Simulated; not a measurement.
TiPd$_{3}$: do energies and stresses tell the same story?

These are results of DFT PBEsol, scalar-relativistic, plane waves, PAW, not measurements.

Plane waves to 420 eV, a k mesh through Γ of 12×12×12 on the computed 4-atom cell and Gaussian smearing (0.10 eV); no spin polarisation.

Relaxed cell: Pm-3m, a = 3.867 Å, b = 3.867 Å, c = 3.867 Å, α = 90.00°, β = 90.00°, γ = 90.00°, 4 atoms in the primitive cell. Whether it is the stable form of this composition wasn't checked.

Energies at zero smearing and pressures from the stress tensor, at volumes with shape and atoms relaxed:
```json
{"V (Å³/atom)": "13.592", "E − E(first) (meV/atom)": "0.00", "P (GPa)": "15.01"}
{"V (Å³/atom)": "14.025", "E − E(first) (meV/atom)": "-29.19", "P (GPa)": "6.83"}
{"V (Å³/atom)": "14.459", "E − E(first) (meV/atom)": "-38.12", "P (GPa)": "0.00"}
{"V (Å³/atom)": "14.893", "E − E(first) (meV/atom)": "-30.12", "P (GPa)": "-5.71"}
{"V (Å³/atom)": "15.327", "E − E(first) (meV/atom)": "-7.98", "P (GPa)": "-10.46"}
```

Q: Check P = −dE/dV between neighbouring volumes, and get the bulk modulus from the pressures alone.

A: With 1 eV/Å³ = 160.2 GPa:
```
middle V (Å³/atom)  −ΔE/ΔV (GPa) mean P (GPa)
            13.809        10.783        10.921
            14.242         3.296         3.416
            14.676        -2.956        -2.853
            15.110        -8.175        -8.083
```

The two differ by 0.14 GPa at most. The mean of two end pressures misses the average over a step by about ΔV² P″/12, up to 0.12 GPa here; with that taken off 0.02 GPa remains. Around V = 14.459 Å³/atom, the two neighbours give B = −V ΔP/ΔV = 14.459 × 12.54 / 0.868 = 209.0 GPa, against B0 = 207.9 GPa from the Birch–Murnaghan fit of the energies.

Cost: 6 runs of about 2 core-minutes in all, on Arm Neoverse V2 (shared hosts).